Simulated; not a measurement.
Runs of the program on Sr2CuO3. It takes space group Immm (No. 71, orthorhombic). The conventional cell has a = 3.485 Å, b = 3.912 Å, c = 12.688 Å, α = 90.00°, β = 90.00°, γ = 90.00°. Sr (site symmetry mm2) has 7 O at 2.52 to 2.62 Å as nearest neighbours. Around Cu (site symmetry mmm) lie 4 O at 1.95 to 1.96 Å. O (site symmetry mmm) is surrounded by 2 Cu at 1.96 Å. O (site symmetry mm2) has 1 Cu at 1.95 Å as nearest neighbours.

```tsv
task	level	potentials or basis	cell	cutoff (eV)	points for each segment of the path	pressure (GPa)	V0 of scaled cells (Å³/atom)	relaxed volume (Å³/atom)	B0 (GPa)
equation of state	LDA	built-in PAW	as given	420	-	-	(a)	-	129
band structure	PBE	PseudoDojo stringent (PBE files)	as given	1415	14	2.9	-	-	-
relaxation of cell and atoms	BLYP+D4	built-in PAW	relaxed	420	-	0.0	-	14.77	-
relaxation of cell and atoms	BPBE	built-in PAW	relaxed	420	-	0.0	-	14.84	-
equation of state	PBEsol+D4	built-in PAW	as given	420	-	-	(b)	-	119
```

Alike in all rows: no spin polarisation; k mesh 10 × 10 × 10; smearing fermi-dirac 0.05 eV.

Problem. Fill in the values left out.

Solution. (a) 13.64; (b) 13.98.

Caveats: the run has no spin polarisation; the cell was scaled at fixed shape and fractional positions, which overstates the stiffness of a crystal with free parameters, most of all of layers and chains (some runs); the plane-wave basis is chosen anew once the cell has moved, so the energies of steps on either side of that aren't comparable (some runs); the PAW data sets come from PBE, with cores solved anew for the run's functional, which leaves a small shift of forces and pressure (some runs); an odd number of electrons without spin polarisation forces a metal (some runs); a magnetic or distorted state may lie lower (some runs).

Wall times with 6 atoms in the input: PBEsol+D4 equation of state, 1.9 min; BLYP+D4 cell relaxation, 2 min; LDA equation of state, 2 min; BPBE cell relaxation, 2.3 min; PBE band structure, 3.4 min. They ran on 2 threads of Arm Neoverse V1. Launch command of the longest: `dft run input.yaml --threads 2 --pin off --max-ram 5120MiB --backend cpu --events-out ev --progress --plain --runs-dir out`. Each time covers all that its run computed. The hosts were shared with other jobs. The program was a development build.
